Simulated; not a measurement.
Free-standing chains of the atoms of CrN, named by their start (strip: triangular double chain, ladder: square double chain); atoms and period are relaxed, and energies count from relaxed bulk CrN (Fm-3m, 8.91 Å³/atom, gap on the mesh 0.00 eV).

These are results of an electronic-structure code, DFT PBE, scalar-relativistic, plane waves, PAW, not measurements.

Cutoff 420 eV; k points 1×1×17 on the computed 2-atom cell (Γ-centred); Gaussian smearing, width 0.05 eV; collinear spin from starting moments 2.34 0.5 μB.

Start (linear chain):

```xyz
2
Lattice="9.0000 0.0000 0.0000 0.0000 9.3000 0.0000 0.0000 0.0000 3.7317" Properties=species:S:1:pos:R:3 pbc="T T T"
Cr    4.5000    4.6500    0.0000
N     4.5000    4.6500    1.8659
```

Q: Give the relaxed structure and its energy.

A: The free energy falls by 80 meV/atom.

```
excess energy (eV per host atom)                      : 1.612
period (Å)                                            : 3.568
gap on the mesh (eV)                                  : 0
highest filled level or Fermi level under vacuum (eV) : 4.51
size of the moment (μB per cell)                      : 3.00
```

Relaxed structure:
```
Cr N
1.0
     9.00000    0.00000    0.00000
     0.00000    9.30000    0.00000
     0.00000    0.00000    3.56789
Cr N
1 1
Direct
  0.50000 0.50000 0.00000
  0.50000 0.50000 0.50000
```

The cell holds one magnetic atom, so it can only be ferromagnetic; an antiferromagnetic order may lie lower.

Each run keeps its start's symmetry and one magnetic start, so lower states can exist.

Time: 22 s on 2 threads of Arm Neoverse V2, with other jobs on the host, peak memory 0.53 GiB.